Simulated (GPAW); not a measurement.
Write an ASE script for GPAW 26.7.0 that does the following.

- Task: equation of state
- Functional: r2SCAN
- Potentials or basis: GPAW PAW data sets (gpaw-data 1.2.1)
- Cutoff: 600 eV
- Basis: pw
- k mesh: 6 × 6 × 6
- Occupations: fermi-dirac, width 0.05 eV
- Spin: no spin polarisation
- Ranks: 4
- Maxiter: 150
- Eos scales: [0.94, 0.96, 0.98, 1.0, 1.02, 1.04, 1.06]

Sb:

```
CELL_PARAMETERS angstrom
2.15420 1.24373 3.75800
-2.15420 1.24373 3.75800
0.00000 -2.48746 3.75800
ATOMIC_POSITIONS crystal
Sb 0.76651 0.76651 0.76651
Sb 0.23349 0.23349 0.23349
```

One way to write it, as run:

run.py

```python
from ase import Atoms
from ase.eos import EquationOfState
from ase.io import Trajectory
from ase.units import GPa
from ase.parallel import parprint
from gpaw import GPAW, PW

atoms = Atoms(['Sb', 'Sb'],
              cell=[[2.1542, 1.2437279499, 3.758],
                    [-2.1542, 1.2437279499, 3.758],
                    [0.0, -2.4874558998, 3.758]],
              scaled_positions=[[0.76651, 0.76651, 0.76651],
                                [0.23349, 0.23349, 0.23349]],
              pbc=True)

traj = Trajectory('eos.traj', 'w')
volumes, energies = [], []
for x in [0.94, 0.96, 0.98, 1.0, 1.02, 1.04, 1.06]:
    a = atoms.copy()
    a.set_cell(atoms.cell * x**(1 / 3), scale_atoms=True)
    calc = GPAW(mode=PW(600),
                xc='MGGA_X_R2SCAN+MGGA_C_R2SCAN',
                kpts={'size': (6, 6, 6), 'gamma': True},
                occupations={'name': 'fermi-dirac', 'width': 0.05},
                nbands=25,
                convergence={'density': 1e-05, 'energy': 1e-05},
                maxiter=150,
                txt=f'eos-{x:.2f}.txt')
    a.calc = calc
    energies.append(a.get_potential_energy(force_consistent=True))
    volumes.append(a.get_volume())
    p = -a.get_stress()[:3].mean() / GPa
    calc.write(f'eos-{x:.2f}.gpw')
    traj.write(a)
    parprint(f'{x:.2f} {volumes[-1]:10.4f} A^3 {energies[-1]:14.6f} eV {p:9.3f} GPa', flush=True)

v0, e0, B = EquationOfState(volumes, energies, eos='birchmurnaghan').fit()
parprint(f'V0 = {v0:.4f} A^3, E0 = {e0:.6f} eV, B0 = {B / GPa:.2f} GPa')
```

Potentials or basis: GPAW PAW data sets (gpaw-data 1.2.1), pw.

The run is started by

```bash
$ OMP_NUM_THREADS=1 mpirun -n 4 gpaw python run.py
```

It gave:

* Equilibrium volume: 31.05 Å³/atom (rough: see the caveat)
* Bulk modulus at fixed shape and positions: 53 GPa (rough)

Caveat: the cell was scaled at fixed shape and fractional positions, which overstates the stiffness of a crystal with free parameters, most of all of layers and chains; the PAW data sets were made with another functional, which shifts forces and pressure a little.

It took 5.4 min on 4 MPI ranks on Arm Neoverse V2, on a shared host, peak memory 0.63 GiB a rank.
